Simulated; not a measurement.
This script for a band structure of WC, space group P-6m2 with the Python package of the program (0.2.0) holds a mistake.

The script, `bands.py`:
```python
"""Bands of WC along a path through the zone."""

from pathlib import Path
import json

import dft as az
import numpy as np

FUNCTIONAL = "r2scan"
KGRID = (4, 4, 4)
K_SPACING = 0.3
FILLING = "Fermi-Dirac"
SIGMA = 0.1
ECUT = 500
EXTRA_BANDS = 8


def main() -> None:
    vectors = np.array([
        [2.9065, 0.0, 0.0],
        [-1.45325, 2.51710284, 0.0],
        [0.0, 0.0, 2.8366],
    ])
    xtal = (
        az.Lattice.of(vectors)
        .atom("W", (0.0, 0.0, 0.0))
        .atom("C", (2 / 3, 1 / 3, 0.5))
    )

    # vertices of the path, as fractions of the reciprocal vectors
    path = [
        ("G", (0.0, 0.0, 0.0)),
        ("M", (0.5, 0.0, 0.0)),
        ("K", (0.33333, 0.33333, 0.0)),
        ("G", (0.0, 0.0, 0.0)),
        ("A", (0.0, 0.0, 0.5)),
        ("L", (0.5, 0.0, 0.5)),
        ("H", (0.33333, 0.33333, 0.5)),
    ]
    calculation = xtal.calculation()
    calculation = calculation.functional(FUNCTIONAL)
    calculation = calculation.kpoints(*KGRID, spacing=K_SPACING)
    calculation = calculation.occupations(FILLING, width=SIGMA)
    calculation = calculation.basis(ECUT)
    calculation = calculation.pseudopotentials("paw")
    calculation = calculation.band_structure([point for _, point in path], intervals=10)
    calculation = calculation.scf(extra_bands=EXTRA_BANDS)
    calculation = calculation.density()
    calculation = calculation.potential()
    calculation = calculation.electron_localization_function()
    calculation = calculation.output_files(volumetric_format="npy")
    history = []
    result = calculation.session().plan().execute(on_event=lambda event: history.append(event["data"]["dr2_ev"]) if event["event"] == "scf_iter" else None)
    report = result.report
    print("density residual by iteration (eV):", " ".join(f"{value:.1e}" for value in history[:40]))

    n_atoms = len(report["lattice"]["sites"])
    print("F =", round(report["free_energy_ev"], 4), "eV for", n_atoms, "atoms")
    print("E(sigma -> 0) =", round(report["energy_sigma0_ev"], 4), "eV, TS =", round(report["entropy_ts_ev"], 5), "eV")
    print("closed by", report["closed_by"], "after", report["n_iterations"], "iterations")

    keep = ["free_energy_ev", "energy_sigma0_ev", "fermi_energy_ev", "n_iterations", "converged", "magnetization_mub", "n_kpoints"]
    with open("wc.json", "w") as handle:
        json.dump({key: report[key] for key in keep}, handle, indent=1)

    folder = Path(result.write_results("fields"))
    print("densities in e/A^3, potentials in eV, ELF without unit")
    for name in sorted(p.name for p in folder.glob("*.npy")):
        field = np.load(folder / name)
        print(f"{name:16s} {str(field.shape):16s} min {field.min():10.4f}  mean {field.mean():10.4f}  max {field.max():10.4f}")

    bands = result.band_structure()
    fermi = bands.fermi_energy_ev
    print(f"zero of the bands: {fermi:.3f} eV, the Fermi level found on the SCF mesh")
    for spin, channel in enumerate(bands.channels):
        levels = channel.eigenvalues_ev - fermi
        crossing = [b for b in range(levels.shape[1]) if levels[:, b].min() < 0 < levels[:, b].max()]
        print(f"channel {spin}: bands that cross the Fermi level on this path:", [b + 1 for b in crossing] or "none")
        shown = crossing or sorted(np.argsort(np.abs(levels).min(axis=0))[:2])
        for k, row in zip(bands.kpoints_frac, levels[:, shown]):
            print(f"{k[0]:7.3f} {k[1]:7.3f} {k[2]:7.3f}  ", " ".join(f"{e:8.3f}" for e in row))


if __name__ == "__main__":
    main()
```

Output of `python bands.py`:
```text
Traceback (most recent call last):
  File "bands.py", line 85, in <module>
    main()
    ~~~~^^
  File "bands.py", line 42, in main
    calculation = calculation.kpoints(*KGRID, spacing=K_SPACING)
  ...
dft.errors.InputError: .kpoints(mesh=…, spacing=…): a call gives one of these, and each replaces what the others stated  [kpoints.mp_grid]
```
(Library frames cut from the traceback.)

Find the fault and give the corrected script.

The fault: mesh divisions and a spacing exclude each other. The correction:

```diff
--- before
+++ after
@@ -9,4 +9,3 @@
 FUNCTIONAL = "r2scan"
-KGRID = (4, 4, 4)
-K_SPACING = 0.3
+KGRID = (12, 12, 11)
 FILLING = "Fermi-Dirac"
@@ -41,3 +40,3 @@
     calculation = calculation.functional(FUNCTIONAL)
-    calculation = calculation.kpoints(*KGRID, spacing=K_SPACING)
+    calculation = calculation.kpoints(*KGRID, center="gamma")
     calculation = calculation.occupations(FILLING, width=SIGMA)
```

After the fix:

```console
$ python bands.py
density residual by iteration (eV): 9.5e-03 3.2e-03 5.1e-04 2.7e-05 1.6e-06 1.2e-08
F = -10649.3284 eV for 2 atoms
E(sigma -> 0) = -10649.3249 eV, TS = 0.00693 eV
closed by deck_thresholds after 6 iterations
densities in e/A^3, potentials in eV, ELF without unit
elf.npy          (24, 24, 24)     min     0.0130  mean     0.4056  max     0.8149
rho.npy          (24, 24, 24)     min     0.1016  mean     0.8674  max     5.4114
v_es.npy         (24, 24, 24)     min   -74.4132  mean     8.2110  max    23.9205
v_tot.npy        (24, 24, 24)     min   -90.9091  mean    -6.6922  max    17.8829
zero of the bands: 20.488 eV, the Fermi level found on the SCF mesh
channel 0: bands that cross the Fermi level on this path: [9, 10]
  0.000   0.000   0.000      0.075    3.397
  0.050   0.000   0.000     -0.144    3.372
  0.100   0.000   0.000     -0.657    3.301
  0.150   0.000   0.000     -1.267    3.191
  0.200   0.000   0.000     -1.872    3.058
  0.250   0.000   0.000     -2.106    2.914
  0.300   0.000   0.000     -1.636    2.774
  0.350   0.000   0.000     -1.196    2.652
  0.400   0.000   0.000     -0.837    2.556
  0.450   0.000   0.000     -0.603    2.496
  0.500   0.000   0.000     -0.522    2.476
  0.483   0.033   0.000     -0.518    2.414
  0.467   0.067   0.000     -0.501    2.243
  0.450   0.100   0.000     -0.456    2.000
  0.433   0.133   0.000     -0.365    1.725
  0.417   0.167   0.000     -0.214    1.451
  0.400   0.200   0.000      0.002    1.202
  0.383   0.233   0.000      0.277    0.995
  0.367   0.267   0.000      0.582    0.842
  0.350   0.300   0.000      0.750    0.854
  0.333   0.333   0.000      0.719    0.973
  0.300   0.300   0.000      0.593    0.831
  0.267   0.267   0.000     -0.100    1.124
  0.233   0.233   0.000     -0.821    1.529
  0.200   0.200   0.000     -1.464    1.977
  0.167   0.167   0.000     -1.976    2.410
  0.133   0.133   0.000     -2.193    2.781
  0.100   0.100   0.000     -1.543    3.065
  0.067   0.067   0.000     -0.840    3.256
  0.033   0.033   0.000     -0.210    3.363
  0.000   0.000   0.000      0.075    3.397
  0.000   0.000   0.050      0.061    3.157
  0.000   0.000   0.100      0.061    2.602
  0.000   0.000   0.150      0.170    1.944
  0.000   0.000   0.200      0.470    1.294
  0.000   0.000   0.250      0.705    0.705
  0.000   0.000   0.300      0.209    0.209
  0.000   0.000   0.350     -0.171   -0.171
  0.000   0.000   0.400     -0.424   -0.424
  0.000   0.000   0.450     -0.557   -0.557
  0.000   0.000   0.500     -0.596   -0.596
  0.050   0.000   0.500     -0.728   -0.509
  0.100   0.000   0.500     -1.058   -0.251
  0.150   0.000   0.500     -1.448    0.170
  0.200   0.000   0.500     -1.761    0.741
  0.250   0.000   0.500     -1.876    1.438
  0.300   0.000   0.500     -1.701    2.226
  0.350   0.000   0.500     -1.232    3.047
  0.400   0.000   0.500     -0.594    3.810
  0.450   0.000   0.500     -0.020    4.377
  0.500   0.000   0.500      0.218    4.591
  0.483   0.033   0.500      0.171    4.661
  0.467   0.067   0.500      0.043    4.850
  0.450   0.100   0.500     -0.134    5.064
  0.433   0.133   0.500     -0.327    5.119
  0.417   0.167   0.500     -0.503    5.050
  0.400   0.200   0.500     -0.641    4.937
  0.383   0.233   0.500     -0.726    4.808
  0.367   0.267   0.500     -0.759    4.684
  0.350   0.300   0.500     -0.755    4.591
  0.333   0.333   0.500     -0.745    4.555
```

`wc.json`, as written:
```json
{
 "free_energy_ev": -10649.32836329114,
 "energy_sigma0_ev": -10649.32490015668,
 "fermi_energy_ev": 20.48762082775676,
 "n_iterations": 6,
 "converged": true,
 "magnetization_mub": 0.0,
 "n_kpoints": 114
}
```

Total energies depend on the potentials; only differences at equal settings carry meaning. A total without «per atom» is that of the whole cell that was run. No spin polarisation was allowed. For a metal this k-point mesh is coarse: on a finer one energies can move by several to tens of meV an atom and pressures by half a GPa or more, differences at one mesh by less. Spin-orbit coupling, which matters for elements this heavy, is left out. Grid values close to the nuclei reflect the PAW or pseudopotential construction, not the all-electron fields. The structure is a deposited one; some such entries were measured under pressure or heat, so a shift against it needn't be the functional's error alone. Gaps and levels are Kohn-Sham values on a finite set of k-points, without spin-orbit coupling. Timing: 12 s on 1 thread of Arm Neoverse V1, on a shared host, peak memory 0.44 GiB.
